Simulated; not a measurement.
AlGaN2: from supercell energies to defect levels (Si on the Al site)

These are results of an electronic-structure code, DFT PBE, scalar-relativistic, plane waves, PAW, not measurements. Run with 420 eV cutoff, 2×2×2 k-mesh, shifted by half a step, Gaussian smearing of 0.01 eV, collinear spin in charge 0 alone.

Host crystal, relaxed:

```yaml
crystal:
  lattice:
    - [3.16827, 0.00000, 0.00000]
    - [0.00000, 3.16827, 0.00000]
    - [0.00000, 0.00000, 4.46314]
  atoms:
    - { symbol: Al, position: [0.50000, 0.50000, 0.50000] }
    - { symbol: Ga, position: [0.00000, 0.00000, 0.00000] }
    - { symbol: N, position: [0.50000, 0.00000, 0.73827] }
    - { symbol: N, position: [0.00000, 0.50000, 0.26173] }
```

The Si on the Al site was set at (0.500, 0.500, 0.500) of the host cell, in a supercell of 32 sites (358 Å³), relaxed at fixed cell in each charge q, from a start with the atoms near it displaced at random. The host's Kohn–Sham gap is 2.65 eV and its static dielectric constant 9.6 (mean). For each charge: the supercell's free energy over the neutral one with q electrons exchanged at the valence band top, F(q) − F(0) + qE_v; the image-charge term; and the term that aligns the potential far from the defect with the host's.

```json
{"q": "+1", "F(q) − F(0) + qE_v (eV)": "-3.828", "image charge (eV)": "0.304", "alignment (eV)": "0.027"}
{"q": "0", "F(q) − F(0) + qE_v (eV)": "0.000", "image charge (eV)": "0.000", "alignment (eV)": "0.000"}
{"q": "-1", "F(q) − F(0) + qE_v (eV)": "3.890", "image charge (eV)": "0.304", "alignment (eV)": "-0.183"}
```

Problem. Add the terms and find the levels between neighbouring charges, ε(q/q′) = [A(q′) − A(q)]/(q − q′), with and without the two corrections.

Solution. A(q): -3.497 eV for +1, 0.000 eV for 0, 4.010 eV for -1.
| level | corrected (eV over E_v) | uncorrected (eV) |
| --- | --- | --- |
| (+1/0) | 3.50 | 3.83 |
| (0/-1) | 4.01 | 3.89 |

As a check, a point charge in a simple cubic cell of this volume has q²αe²/(2εL) = 0.298 q² eV (e² = 14.40 eV Å, α = 2.837, L = 7.10 Å); the shape of the real cell can change it somewhat. The term grows as q², so it pushes donor levels down and acceptor levels up. The program doubts the alignment for q = +1, -1, so levels beside it are uncertain by about that term.

Problem. Which of these charges is lowest with the Fermi level at the valence band top, at mid-gap and at the conduction band bottom?

Solution. The line A(q) + qE_F that lies lowest gives the charge: +1 at E_F = 0.00 eV, +1 at E_F = 1.32 eV, +1 at E_F = 2.65 eV. (+1/0) and (0/-1) fall outside this Kohn–Sham gap, so the change of charge isn't reached within it; the real gap is usually wider and may hold a localised level, while a level that comes from a carrier in the host's bands only marks the band edge and moves with it. In charge 0, -1 the cell has partly filled levels, from a carrier spread over the host's bands, a defect level that the small cell broadens into a band, or a degenerate defect level, so the levels beside it are doubtful. In charge 0 the extra carrier may sit in the host's bands, sampled away from their edge; a term of -0.85 eV would put the level beside it at that edge (it also undoes corrections that don't apply to a spread carrier) and isn't included above. In charge -1 the extra carrier may sit in the host's bands, sampled away from their edge; a term of -2.22 eV would put the level beside it at that edge (it also undoes corrections that don't apply to a spread carrier) and isn't included above. Charges beyond those computed could lie lower near the band edges.

Problem. The neutral defect forms at 2.36 eV with atoms taken from and returned to the elements. What are the formation energies at those three Fermi levels, and what share of sites would hold the defect at 1200 K with E_F at mid-gap, if the host still stood at that temperature?

Solution. E_f = E_f(0) + A(q) + qE_F = -1.14, 0.19, 1.51 eV. With E_f this low the dilute formula fails: the defect would form in large numbers and pin the Fermi level, or these chemical potentials lie outside the host's range of stability. Both elements stand at their elemental potentials, a limit that the host or competing compounds often put out of reach. The small cell and the narrow Kohn–Sham gap leave errors of tenths of an eV or more.

Timing: 8 of the runs behind this took 1.4 to 86 s of wall time each (median 19 s), on 1 to 4 threads of Arm Neoverse N1 or Intel Xeon Platinum 8375C (Ice Lake), where recorded. For example: PBE single point, 12 s on 4 threads; PBE relaxation (3 runs), 25 to 86 s each on 4 threads. Launch command of the longest: `dft run input.yaml --threads 4 --pin off --max-ram 10240MiB --backend cpu --events-out ev --progress --plain --runs-dir out`. The times give a sense of scale, and aren't a controlled comparison. Some machines were shared with other jobs. The program was a development build.
